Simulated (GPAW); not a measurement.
Crystal: Co3W.

```
CELL_PARAMETERS angstrom
3.56687 0.00000 0.00000
0.00000 3.56687 0.00000
0.00000 0.00000 3.56687
ATOMIC_POSITIONS crystal
W 0.00000 0.00000 0.00000
Co 0.00000 0.50000 0.50000
Co 0.50000 0.00000 0.50000
Co 0.50000 0.50000 0.00000
```

The cell comes from a database or a generator and needn't be the stable form of this composition.

```yaml
Program: GPAW 26.7.0
Task: relaxation of cell and atoms
Functional: PBEsol
Dispersion: D4
Potentials_or_basis: PAW data sets generated in the run's folder for this functional
Cutoff: 600 eV
Basis: pw
k_mesh: 6 × 6 × 6
Occupations: fermi-dirac, width 0.05 eV
Spin: collinear spin, ferromagnetic start
Starting_moments: "[0.0, 2.0, 2.0, 2.0] μB"
```

At the start: pressure -7.6 GPa; volume 11.34 Å³/atom.

**Question.** How do energy, volume and symmetry change on relaxing?

**Answer.** Over 3 steps the energy falls by 4.6 meV/atom and the volume is 11.06 Å³/atom (-2.6 %); space group Pm-3m (No. 221, to 0.05 Å); moment 0.39 μB per cell.

Step by step:
```csv
step,energy change (eV),largest force (eV/Å),pressure (GPa),volume (Å³)
1,0.0000,0.0000,-7.60,45.38
2,-0.0090,0.0000,-5.94,45.12
3,-0.0183,0.0000,0.22,44.22
```

Final structure:
```cif
data_structure
_symmetry_space_group_name_H-M 'P 1'
_symmetry_Int_Tables_number 1
_cell_length_a 3.5363
_cell_length_b 3.5363
_cell_length_c 3.5363
_cell_angle_alpha 90.000
_cell_angle_beta 90.000
_cell_angle_gamma 90.000
_cell_volume 44.22
loop_
_atom_site_label
_atom_site_type_symbol
_atom_site_fract_x
_atom_site_fract_y
_atom_site_fract_z
_atom_site_occupancy
W1 W 0.00000 0.00000 0.00000 1
Co1 Co 0.00000 0.50000 0.50000 1
Co2 Co 0.50000 0.00000 0.50000 1
Co3 Co 0.50000 0.50000 0.00000 1
```

Caveat: each step starts from the last one's moments, so a moment once lost doesn't come back; the real-space grid changes only in steps as the cell moves; pairwise dispersion overbinds metals, which lowers pressure and volume.

Time and hardware: the PBEsol+D4 cell relaxation behind this (4 atoms in its input) took 2.9 min of wall time on one thread of Arm Neoverse V2. The host was shared with other jobs, which can slow a run.
